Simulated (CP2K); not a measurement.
Crystal: Ga2O3.

```
Ga O
1.0
     5.32209    0.00000    0.00000
     2.98980    4.40292    0.00000
     2.98980    1.58374    4.10822
Ga O
4 6
Direct
  0.32754 0.37303 0.43393
  0.12269 0.19965 0.13099
  0.65757 0.66816 0.60678
  0.81180 0.86061 0.86442
  0.57197 0.93750 0.25977
  0.29310 0.54461 0.89917
  0.96916 0.19729 0.57532
  0.48827 0.00283 0.76204
  0.74937 0.42509 0.02939
  0.00853 0.79124 0.43819
```

The cell isn't the ideal one: all atoms moved at random.

Base run:

- Program: CP2K 2026.2
- Functional: PBE
- Dispersion: rVV10
- Potentials or basis: POTENTIAL_UZH Ga GTH-PBE-q13, O GTH-PBE-q6; DZVP-MOLOPT-PBE-GTH basis
- Density cutoff: 8163 eV
- k mesh: 5 × 5 × 5
- Occupations: fermi-dirac, width 0.05 eV
- Spin: no spin polarisation

Its results: band gap on the k mesh 1.73 eV, direct; pressure 22.5 GPa; largest force 6.913 eV/Å.

**Question.** After a change of settings the same cell gave: band gap on the k mesh 1.75 eV, direct; pressure 21.3 GPa; largest force 6.929 eV/Å. Which change was it?
A. dispersion from rVV10 to D4
B. dispersion from rVV10 to D2
C. dispersion from rVV10 to none
D. dispersion from rVV10 to D3

**Answer.** D.

Caveats: the basis of atomic orbitals isn't converged, which shifts pressures, moduli and gaps; forces of over 1 eV/Å show positions far from the minimum, so gaps and moduli don't describe the material at rest.

Time and hardware: 7 timed runs behind this (inputs of 10 atoms) needed 2 to 2.9 min of wall time each (median 2 min), on 2 MPI ranks of Arm Neoverse V2. Of these: PBE+D2 single point, 2 min; PBE single point, 2 min; PBE+D3 single point, 2 min; PBE+D3(BJ) single point, 2 min; PBE+D4 single point, 2 min. Each time covers all that its run computed. The hosts were shared with other jobs.
